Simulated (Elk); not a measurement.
CoSi2: Kohn–Sham core eigenvalues

```yaml
crystal:
  lattice:
    - [0.00000, 2.65642, 2.65642]
    - [2.65642, 0.00000, 2.65642]
    - [2.65642, 2.65642, 0.00000]
  atoms:
    - { symbol: Co, position: [0.00000, 0.00000, 0.00000] }
    - { symbol: Si, position: [0.75000, 0.75000, 0.75000] }
    - { symbol: Si, position: [0.25000, 0.25000, 0.25000] }
```

Atoms are numbered in the order listed.

Structure from Materials Project entry mp-2379 (possibly hypothetical), not relaxed further.

Spin polarisation is left out, and whether a magnetic state lies lower isn't shown here.

The calculation used DFT, PBE, all-electron APW+lo, Dirac cores, scalar-relativistic bands in Elk 11.2.3 with local patches.

Numerical set-up: a Γ-centred 11×11×11 k mesh, Fermi–Dirac smearing of 0.0272 eV, R·Kmax = 8 on the mean sphere radius, lmax = 10, no spin polarisation; Elk's stock basis has no local orbital for empty d or f shells, so empty levels can lie too high; no run of a second program bears this one out, and levels, gaps and moments can depend on Elk's basis and start.

Levels are Kohn–Sham eigenvalues in eV below the Fermi level. Cores are solved by the Dirac equation on point nuclei, without Breit or QED terms; the bands are scalar-relativistic. These are initial-state values: measured binding energies are usually larger (except deep s levels of the heaviest atoms), while splittings and shifts carry over better.

Si2 (sphere radius 1.91 bohr, 11.54 e inside): 1s 1780.50, 2s 134.27, 2p1/2 90.74, 2p3/2 90.10

(1) List the core levels of Co1.

(2) What are the spin–orbit splittings of the core shells of Co1?

## Answers

(1) 1s 7583.9, 2s 891.25, 2p1/2 772.14, 2p3/2 757.31, 3s 94.78.

(2) 2p 14.8 eV.

The Elk run behind this (3 atoms in its input) took 73 s of wall time on one thread (processor not recorded).
